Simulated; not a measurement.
A crystal relaxed with r2SCAN has space group P6_3/mmc (No. 194) and a = 7.766 Å, c = 6.764 Å.

```json
{"atom": "Cs", "site": "2d", "x": "0.6667", "y": "0.3333", "z": "0.2500"}
{"atom": "Cd", "site": "2a", "x": "0.0000", "y": "0.0000", "z": "0.0000"}
{"atom": "Xx", "site": "6h", "x": "0.1648", "y": "0.8352", "z": "0.2500"}
```

r2SCAN gives a direct gap of 3.60 eV at Γ. With HSE06 the gap is 4.14 eV and direct, at Γ. The PBE gap is direct at Γ: 2.97 eV. Meshes: r2SCAN 6×6×6, HSE06 3×3×3, PBE 6×6×6.

Problem. Which element is Xx?
A. Br
B. Cl
C. I
D. F

Solution. A. Xx is Br: CsCdBr₃ (started from an entry of an open crystallographic database). Cs is surrounded by 12 Br at 3.88–4.07 Å; Cd is surrounded by 6 Br at 2.79 Å; Br is surrounded by 2 Cd at 2.79 Å and 4 Cs at 3.88–4.07 Å.

(Simulation; spin polarisation is off.)

Spin-orbit coupling is left out.

The meshes of the hybrids are coarse, so their gaps aren't converged to the digits shown.

Timing: 7 timed runs behind this (inputs of 10 atoms) took 6.9 s to 1.8 min of wall time each (median 26 s), on 4 threads of Intel Xeon 6975P-C (Granite Rapids). The hosts were shared, and the program was a development build.
